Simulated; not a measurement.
**CuPd (Skaergaardite) under changes of volume**

One of the cells (13.339 Å³/atom); the others are scaled copies at fixed shape and fractional positions:

```xyz
2
Lattice="2.9880 0.0000 0.0000 0.0000 2.9880 0.0000 0.0000 0.0000 2.9880" Properties=species:S:1:pos:R:3 pbc="T T T"
Pd    1.4940    1.4940    1.4940
Cu    0.0000    0.0000    0.0000
```

- Program: an electronic-structure code
- Functional: PBEsol
- Potentials or basis: built-in PAW
- Cutoff: 420 eV (not typed: the program's choice for these potentials)
- k mesh: 9 × 9 × 9
- Occupations: fermi-dirac, width 0.05 eV
- Spin: no spin polarisation

```csv
volume (Å³/atom),energy over the lowest point (meV/atom),pressure (GPa)
12.538,9.48,7.2
12.805,?,?
13.072,0.00,-1.1
13.339,4.83,-4.5
13.605,15.01,-7.5
13.872,29.90,-10.2
14.139,48.89,-12.5
```

What does the run at 12.805 Å³/atom give?

Energy over the lowest point 1.26 meV/atom; pressure 2.8 GPa.

Worked out: A Birch-Murnaghan fit of order 3 (a polynomial in V^(-2/3)) to the other rows has its minimum at 12.99 Å³/atom with B0 = V·E''(V) = 186 GPa and B' = 5.4. It gives 1.25 meV/atom at 12.805 Å³/atom, against the run's 1.26, and -dE/dV = 2.8 GPa, against 2.8.

Energies are extrapolated to zero smearing.

Caveats: the PAW data sets come from PBE, with cores solved anew for the run's functional, which leaves a small shift of forces and pressure.

Cost: 7 timed runs behind this (PBEsol single point; inputs of 2 atoms) took 3 to 4.9 s of wall time each (median 3.6 s), on 2 threads of Intel Xeon at 2.5 GHz (Skylake/Cascade Lake). Launch command: `dft run input.yaml --threads 2 --pin off --max-ram 5632MiB --backend cpu --events-out ev --progress --plain --runs-dir out`. The hosts were shared, and the program was a development build.
